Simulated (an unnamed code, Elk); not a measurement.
Files that Elk wrote for W, in atomic units. Computed with Elk 11.2.3 with local patches, DFT, PBE, all-electron APW+lo, Dirac cores, scalar-relativistic bands.

```xyz
1
Lattice="-1.5973 1.5973 1.5973 1.5973 -1.5973 1.5973 1.5973 1.5973 -1.5973" Properties=species:S:1:pos:R:3 pbc="T T T"
W     0.0000    0.0000    0.0000
```

The structure is an experimental refinement, used without relaxation. It was measured hot, at 2171 K.

Sampling and basis: a Γ-centred 13×13×13 k mesh, Fermi–Dirac smearing of 0.0816 eV, R·Kmax = 8 on the mean sphere radius, lmax = 10, no spin polarisation; the unnamed code's LAPW agrees with Elk's plain run of this crystal in finding no gap (where the two part, Elk's levels and gaps are left out).

LINENGY.OUT

```
Species : 1 (W), atom : 1
 APW functions :
  l = 0, energy derivative = 0 :   0.1500000000    
  l = 1, energy derivative = 0 :   0.1500000000    
  l = 2, energy derivative = 0 :   0.1500000000    
  l = 3, energy derivative = 0 :   0.1500000000    
  l = 4, energy derivative = 0 :   0.1500000000    
  l = 5, energy derivative = 0 :   0.1500000000    
  l = 6, energy derivative = 0 :   0.1500000000    
  l = 7, energy derivative = 0 :   0.1500000000    
  l = 8, energy derivative = 0 :   0.1500000000    
  l = 9, energy derivative = 0 :   0.1500000000    
  l = 10, energy derivative = 0 :   0.1500000000    
 local-orbital functions :
  l.o. = 1, l = 0, energy derivative = 0 :   0.1500000000    
  l.o. = 1, l = 0, energy derivative = 1 :   0.1500000000    
  l.o. = 2, l = 1, energy derivative = 0 :   0.1500000000    
  l.o. = 2, l = 1, energy derivative = 1 :   0.1500000000    
  l.o. = 3, l = 2, energy derivative = 0 :   0.1500000000    
  l.o. = 3, l = 2, energy derivative = 1 :   0.1500000000    
  l.o. = 4, l = 3, energy derivative = 0 :   0.1500000000    
  l.o. = 4, l = 3, energy derivative = 1 :   0.1500000000    
  l.o. = 5, l = 3, energy derivative = 0 :   0.1500000000    
  l.o. = 5, l = 3, energy derivative = 0 :  -0.5008654397    
  l.o. = 6, l = 0, energy derivative = 0 :   0.1500000000    
  l.o. = 6, l = 0, energy derivative = 0 :   -2.181626854    
  l.o. = 7, l = 1, energy derivative = 0 :   0.1500000000    
  l.o. = 7, l = 1, energy derivative = 0 :  -0.8600287403    
  l.o. = 8, l = 2, energy derivative = 0 :   0.1500000000    
  l.o. = 8, l = 2, energy derivative = 0 :   0.7135441580    
  l.o. = 9, l = 3, energy derivative = 0 :   0.1500000000    
  l.o. = 9, l = 3, energy derivative = 1 :   0.1500000000    
  l.o. = 9, l = 3, energy derivative = 2 :   0.1500000000
```

EVALCORE.OUT

```
Species :    1 (W), atom :    1
 n =  1, l =  0, k =  1 :   -2549.726211    
 n =  2, l =  0, k =  1 :   -439.1900354    
 n =  2, l =  1, k =  1 :   -419.9096297    
 n =  2, l =  1, k =  2 :   -370.1902951    
 n =  3, l =  0, k =  1 :   -100.5957341    
 n =  3, l =  1, k =  1 :   -92.01985821    
 n =  3, l =  1, k =  2 :   -81.26781838    
 n =  3, l =  2, k =  2 :   -66.85025267    
 n =  3, l =  2, k =  3 :   -64.51230816    
 n =  4, l =  0, k =  1 :   -20.18492615    
 n =  4, l =  1, k =  1 :   -16.62950354    
 n =  4, l =  1, k =  2 :   -14.13786677    
 n =  4, l =  2, k =  2 :   -8.304187913    
 n =  4, l =  2, k =  3 :   -7.845113988
```

Task: The reference level, the Fermi level, lies at 0.54047 Ha. How far below it, in eV, is the 4p3/2 level of the first atom?

Result: 399.42 eV.

Wall times: unnamed code, 15 s, on one thread (processor not recorded). The unnamed code was a development build.
